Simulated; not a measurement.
# PbS (Cmcm): settings compared, part 2 of 2

Earlier steps stand in the parts before.

## Step 3: Band structure, LDA

Contents of input.yaml:

```yaml
crystal:
  lattice:
    - [2.079952695, -5.991296865, 0.0]
    - [2.079952695, 5.991296865, 0.0]
    - [0.0, 0.0, 4.27932094]
  atoms:
    - { symbol: Pb, position: [0.13056335, 0.86943665, 0.25] }
    - { symbol: Pb, position: [0.86943665, 0.13056335, 0.75] }
    - { symbol: S, position: [0.35479709, 0.64520291, 0.25] }
    - { symbol: S, position: [0.64520291, 0.35479709, 0.75] }
hamiltonian:
  xc: lda
  pseudopotentials: { kind: paw }
kpoints:
  mp_grid: { grid: [7, 7, 6] }
  band_path:
    path:
      - [[0.0, 0.0, 0.0], [0.2801304242, 0.2801304242, 0.0], [0.0, 0.5, 0.0], [0.0, 0.5, 0.5], [0.2801304242, 0.2801304242, 0.5], [0.0, 0.0, 0.5], [0.0, 0.0, 0.0], [-0.5, 0.5, 0.0], [-0.2801304242, 0.7198695758, 0.0], [-0.2801304242, 0.7198695758, 0.5], [-0.5, 0.5, 0.5], [-0.5, 0.5, 0.0]]
      - [[0.0, 0.0, 0.5], [-0.5, 0.5, 0.5]]
    npoints: 14
scf:
  occupations: { method: fermi_dirac, width: 0.05 }
  n_extra_bands: 10
output:
  forces: true
  stress: true
  eigenvalues: true
  fatbands: false
```

Potentials or basis: built-in PAW.

Started as:

```
$ dft run input.yaml --threads 2 --pin off --max-ram 5632MiB --backend cpu --events-out ev --progress --plain --runs-dir out
```

The log of the run:

```text
Warning: RAYON_NUM_THREADS=2 ignored (pool sized by the plan → 2); use --threads N
scf.n_extra_bands = 10 over 20 filled bands (N_el = 40.0): the run solves 30 bands
Engine: dft, x86_64-unknown-linux-gnu
Pseudopotentials: kind: paw
Pseudopotential: Pb, paw, valence charge 14, recommended cutoff 420 eV (normal), Pb.paw
Pseudopotential: S, paw, valence charge 6, recommended cutoff 420 eV (normal), S.paw
Functional definition: SPW92
  exchange = slater_x
  correlation = pw_c
Crystal: 4 atoms, lattice volume = 106.654 Å³
Basis set: ecut = 420 eV, 2077 PW (Γ)
Bands: 30, of which v1, the nominal top of the filled ones, is band 20 counted from 1 (19 counted from 0)
Symmetry: 8 space group operations
Space group: Cmcm (ITA 63), of the structure as read, at distance tolerance 4.7e-5 Å
k-points: 64 of 294
Non-local potential: Pb, projectors of the file, l = 0: 2, l = 1: 2, l = 2: 2, l = 3: 2
Non-local potential: S, projectors of the file, l = 0: 2, l = 1: 2, l = 2: 2
PAW form: soft (Blöchl's): semilocal exchange-correlation on the pseudo side does not see the compensation charge
PAW frozen core: Pb, regenerated for the run's functional, and the local potential with it (the file was generated under x = pbe(κ = 0.804, μ = 0.2195149727645171), c = pbe(β = 0.06672455060314922))
PAW frozen core: S, regenerated for the run's functional, and the local potential with it (the file was generated under x = pbe(κ = 0.804, μ = 0.2195149727645171), c = pbe(β = 0.06672455060314922))
PAW one-centre angular grid: Pb, 590 points (default); XC on 64 Gauss nodes
PAW one-centre angular grid: S, 110 points (default); XC on 64 Gauss nodes
Initial density: superposition of atomic densities (neutral atoms: chi_scale 0, normalization atom), corrected by the library's trained network
Initial wavefunctions: pseudopotential atomic-orbital guess
Functional: x = slater, c = lda
SCF iter   1: F=—  HF=-24945.698914 eV  |F-HF|=—  |Δ(HF+E_count)|=         —  Δρ=5.94e-3  dr2=5.59e-2  ethr=1.77e-3  ⟨swp⟩=8.0  Hψ=10229  notcnv=0  defer=44
preconditioner: auto → Resta (q_TF=auto, 2.317 Å⁻¹)  ε∞=3.0  [insulator: Δε(μ)=1.017 eV  Ē_g=16.243 eV  σ=0.050 eV  W_gap=1.00  n_scr=26 (ndim 8)  ℏωp=22.7 eV  f_vac=0.000  D(μ)=0.00/eV (n_scr^D=0)  ε∞_Penn≈3.0]
SCF iter   2: F=—  HF=-24945.684283 eV  |F-HF|=—  |Δ(HF+E_count)|=   1.46e-2  Δρ=3.33e-3  dr2=1.78e-2  ethr=1.40e-4  ⟨swp⟩=1.4  Hψ=2512  notcnv=0  defer=135
SCF iter   3: F=—  HF=-24945.679362 eV  |F-HF|=—  |Δ(HF+E_count)|=   4.92e-3  Δρ=7.26e-4  dr2=1.29e-3  ethr=4.45e-5  ⟨swp⟩=2.9  Hψ=3012  notcnv=0  defer=135
SCF iter   4: F=—  HF=-24945.679040 eV  |F-HF|=—  |Δ(HF+E_count)|=   3.23e-4  Δρ=2.50e-4  dr2=1.07e-4  ethr=3.22e-6  ⟨swp⟩=3.0  Hψ=3001  notcnv=0  defer=135
SCF iter   5: F=—  HF=-24945.679008 eV  |F-HF|=—  |Δ(HF+E_count)|=   3.13e-5  Δρ=8.04e-5  dr2=6.97e-6  ethr=2.67e-7  ⟨swp⟩=2.0  Hψ=2998  notcnv=0  defer=135
SCF iter   6: F=—  HF=-24945.679005 eV  |F-HF|=—  |Δ(HF+E_count)|=   3.56e-6  Δρ=8.37e-6  dr2=7.02e-8  ethr=2.50e-10  ⟨swp⟩=10.1  Hψ=11866  notcnv=0
SCF iter   7: F=-24945.679005 eV  HF=-24945.679005 eV  |F-HF|=2.15e-10  |Δ(HF+E_count)|=  3.17e-10  Δρ=1.72e-6  dr2=2.46e-9  ethr=1.75e-10  ⟨swp⟩=2.0  Hψ=5709  notcnv=0
SCF 1 converged in 7 iterations: F = -24945.679005 eV  dr2 = 2.46e-9
NSCF: frozen V_eff on 170 k-points
SCF converged after 7 iterations
Free energy (F): -24945.679005 eV
Harris-Foulkes:  -24945.679005 eV  (|F-HF|=2.15e-10)
Internal energy: -24945.679004 eV  (E = F + TS)
E sigma→0 (E₀):  -24945.679004 eV
Entropy (-TS):   -0.000001 eV (-0.000 meV/atom)
Fermi energy:    7.702361 eV
--- Per-component energies (eV) ---
  E_band       = -135.023250
  E_kinetic    = 787.819434
  E_local      = -2533.955027  (includes V_loc(G=0)·N_el)
  E_nonlocal   = 767.373560
  E_hartree    = 982.215267
  E_xc         = -630.334779
  E_vxc        = -441.726465  (∫ρ·V_xc dr)
  E_paw        = -21339.702900  (= ΣΔE_a)
  E_vpaw       = -678.965724  (= ΣTr[D̂ρ^β])
  E_aug_tail   = 0.000092  (compensation charges beyond the density's cutoff)
  E_ewald      = -2979.245620
  E_core_change = 0.150968  (= ΣΔE_core)
  E_smearing   = -0.000001  (= −TS)
  E_closure    = 0.000000  (closes the sum)
  Σ components = -24945.679005   (vs F -24945.679005, Δ=0.00e0)
--- Forces (eV/Å), atoms counted from 1 ---
  atom   1  Pb     0.00000000    -0.11303039     0.00000000
  atom   2  Pb     0.00000000     0.11303039     0.00000000
  atom   3  S      0.00000000     0.05432632     0.00000000
  atom   4  S      0.00000000    -0.05432632     0.00000000
  max |Σ_I F_I| component: 0.00e0 eV/Å
--- Stress (GPa, compression-positive) ---
       -3.606353       0.000000       0.000000
        0.000000      -3.065758       0.000000
        0.000000       0.000000      -3.853099
  P = ⅓ Tr σ = -3.5084 GPa (-35.084 kbar)
--- Band table (eV; the first three rows and the last of 64) ---
  k-point 0: bands = ["-9.1302", "-9.0241", "-9.0136", "-9.0106", "-8.9786", "-8.9740", "-8.9653", "-8.9558", "-8.9401", "-8.8965", "-5.7697", "-3.9289", "0.2683", "1.2461", "2.9503", "4.2422", "4.8108", "5.5431", "5.7278", "6.7098", "11.7483", "11.7980", "11.9409", "12.6475", "12.8580", "12.8906", "13.1573", "14.0419", "14.4985", "16.3982"]
  k-point 1: bands = ["-9.1131", "-9.0252", "-9.0158", "-8.9971", "-8.9844", "-8.9811", "-8.9724", "-8.9451", "-8.9357", "-8.9073", "-5.6101", "-3.9332", "-0.1324", "0.8695", "3.1141", "4.6604", "5.0159", "5.7159", "6.0777", "6.5305", "11.1231", "11.2360", "11.4106", "11.9228", "12.2752", "12.4181", "13.0941", "14.7663", "15.3082", "16.6373"]
  k-point 2: bands = ["-9.0770", "-9.0318", "-9.0039", "-9.0012", "-8.9999", "-8.9760", "-8.9643", "-8.9361", "-8.9331", "-8.9314", "-5.1621", "-4.0789", "-0.6638", "0.0762", "3.6435", "5.0721", "5.5558", "6.0848", "6.4078", "6.8025", "9.6285", "9.8135", "10.1173", "10.8010", "12.0828", "12.1157", "14.6205", "15.8563", "16.3578", "17.2114"]
  k-point 63: bands = ["-9.0586", "-9.0586", "-8.9965", "-8.9965", "-8.9751", "-8.9751", "-8.9432", "-8.9432", "-8.9427", "-8.9427", "-4.4907", "-4.4907", "-0.9717", "-0.9717", "5.8635", "5.8635", "6.0043", "6.0043", "6.7128", "6.7128", "8.8256", "8.8256", "10.2461", "10.2461", "10.5820", "10.5820", "15.7335", "15.7335", "16.2864", "16.2864"]
```

bands.tsv:

```text
# k_distance	band_0	band_1	band_2	band_3	band_4	band_5	band_6	band_7	band_8	band_9	band_10	band_11	band_12	band_13	band_14	band_15	band_16	band_17	band_18	band_19	band_20	band_21	band_22	band_23	band_24	band_25	band_26	band_27	band_28	band_29
[... 190 lines left out ...]
7.523688	-16.761299	-16.761299	-16.698257	-16.698257	-16.677494	-16.677494	-16.646143	-16.646143	-16.644459	-16.644459	-12.190414	-12.190414	-8.688023	-8.688023	-1.747592	-1.747592	-1.701783	-1.701783	-1.021438	-1.021438	1.082706	1.082706	2.560437	2.560437	2.854937	2.854937	7.974855	7.974855	8.537303	8.537303
7.561142	-16.761413	-16.761413	-16.698062	-16.698062	-16.677497	-16.677497	-16.646341	-16.646341	-16.644272	-16.644272	-12.189523	-12.189523	-8.692747	-8.692747	-1.714131	-1.714131	-1.703029	-1.703029	-1.034189	-1.034189	1.067810	1.067810	2.566104	2.566104	2.847298	2.847298	7.955874	7.955874	8.521561	8.521561
```

Wall time 16 s (2 threads of Intel Xeon at 2.70GHz, shared host); peak memory 0.53 GiB.

What came out:

```
Free energy             : -24945.6790 eV
Pressure                : -3.5 GPa
Largest force           : 0.113 eV/Å
Band gap on the k mesh  : 1.11 eV, indirect (least direct gap 1.29 eV)
Band gap along the path : 1.00 eV, indirect (least direct gap 1.08 eV)
```

Forces in eV/Å, atoms in the order of the input:
```
Pb   0.000 -0.113  0.000
Pb   0.000  0.113  0.000
S    0.000  0.054  0.000
S    0.000 -0.054  0.000
```

Levels at the corners of the path, in eV from the valence-band top:
| point | band 17 | band 18 | band 19 | band 20 | band 21 | band 22 | band 23 | band 24 |
| --- | --- | --- | --- | --- | --- | --- | --- | --- |
| Γ | -2.40 | -1.67 | -1.49 | -0.50 | 4.53 | 4.58 | 4.73 | 5.43 |
| X | -1.36 | -1.23 | -0.73 | -0.28 | 1.49 | 1.68 | 1.94 | 2.56 |
| S | -1.35 | -1.17 | -0.42 | -0.41 | 1.62 | 1.72 | 2.08 | 2.84 |
| R | -3.16 | -3.16 | -1.46 | -1.46 | 3.28 | 3.28 | 5.12 | 5.12 |
| A | -2.82 | -2.82 | -1.49 | -1.49 | 3.09 | 3.09 | 5.55 | 5.55 |
| Z | -1.11 | -1.11 | -0.15 | -0.15 | 1.67 | 1.67 | 2.63 | 2.63 |
| Γ | -2.40 | -1.67 | -1.49 | -0.50 | 4.53 | 4.58 | 4.73 | 5.43 |
| Y | -1.97 | -1.89 | -1.32 | -0.49 | 1.01 | 4.32 | 4.69 | 4.80 |
| X1 | -1.36 | -1.23 | -0.73 | -0.28 | 1.49 | 1.68 | 1.94 | 2.56 |
| A1 | -2.82 | -2.82 | -1.49 | -1.49 | 3.09 | 3.09 | 5.55 | 5.55 |
| T | -1.22 | -1.22 | -0.55 | -0.55 | 1.56 | 1.56 | 3.05 | 3.05 |
| Y | -1.97 | -1.89 | -1.32 | -0.49 | 1.01 | 4.32 | 4.69 | 4.80 |
| Z | -1.11 | -1.11 | -0.15 | -0.15 | 1.67 | 1.67 | 2.63 | 2.63 |
| T | -1.22 | -1.22 | -0.55 | -0.55 | 1.56 | 1.56 | 3.05 | 3.05 |

Caveat: the k mesh misses the band edges, so the gap on the mesh is wider than the one along the path; spin-orbit coupling is left out, which as a rule narrows the gap of such compounds by several tenths of an eV; the PAW data sets come from PBE, with cores solved anew for the run's functional, which leaves a small shift of forces and pressure.
